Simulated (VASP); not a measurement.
BaO in VASP: convergence with ENCUT

Input of the first run (ENCUT 200 eV); the others differ in this setting and in those tied to it:

Contents of INCAR:

```
PREC = Accurate
ENCUT = 200
EDIFF = 1E-6
ISMEAR = 0
SIGMA = 0.02
LREAL = F
LASPH = T
NELM = 100
ALGO = Normal
ISIF = 2
LWAVE = F
LCHARG = F
METAGGA = R2SCAN
LMIXTAU = T
NBANDS = 15
```

File KPOINTS:

```
Automatic mesh
0
Gamma
  6 6 6
```

File POSCAR:

```
BaO
1.0
    0.0000000000      2.7500000000      2.7500000000
    2.7500000000      0.0000000000      2.7500000000
    2.7500000000      2.7500000000      0.0000000000
Ba O
1 1
Direct
   -0.0047280000      0.0021960000      0.0044640000
    0.4970910000      0.5056410000      0.4986510000
```

Potentials or basis: VASP PAW PBE potentials, release 64 (Ba_sv, O).

The run is started by

```bash
$ cat potpaw_PBE.64/Ba_sv/POTCAR potpaw_PBE.64/O/POTCAR > POTCAR
$ mpirun -np 1 vasp_std > vasp.out
```

The cell isn't the ideal one: atoms moved at random, drawn with an rms of 0.02 Å.

Hardware: 1 thread of Intel(R) Xeon(R) 6975P-C (Granite Rapids), on a shared host.

```tsv
ENCUT	energy less the tightest run, at zero smearing (meV/atom)	largest force (eV/Å)	gap on the mesh (eV)	SCF cycles	CPU time (s)	peak memory (GiB)
200 eV	-208.15	0.024	2.223	20	42	0.13
250 eV	-168.68	0.024	2.412	19	50	0.14
300 eV	-93.74	0.024	2.245	19	50	0.16
350 eV	-29.85	0.021	2.262	19	53	0.17
400 eV	-8.08	0.021	2.237	19	130	0.2
450 eV	0.73	0.021	2.235	19	130	0.2
500 eV	2.75	0.021	2.233	19	140	0.21
600 eV	1.62	0.021	2.234	19	130	0.24
800 eV	0.00	0.021	2.236	19	230	0.3
```

Against the tightest run, the largest force stays within 0.005 eV/Å from 200 eV on; the gap on the mesh stays within 0.01 eV from 400 eV on. Not settled before the last step: the energy (to 1 meV/atom). The tightest run that finished is the yardstick and may itself not be fully converged.

Caveat, for the tightest run too: the PAW data sets were made with another functional, which shifts forces and pressure a little; spin-orbit coupling is left out, which moves the levels of the heavy elements.
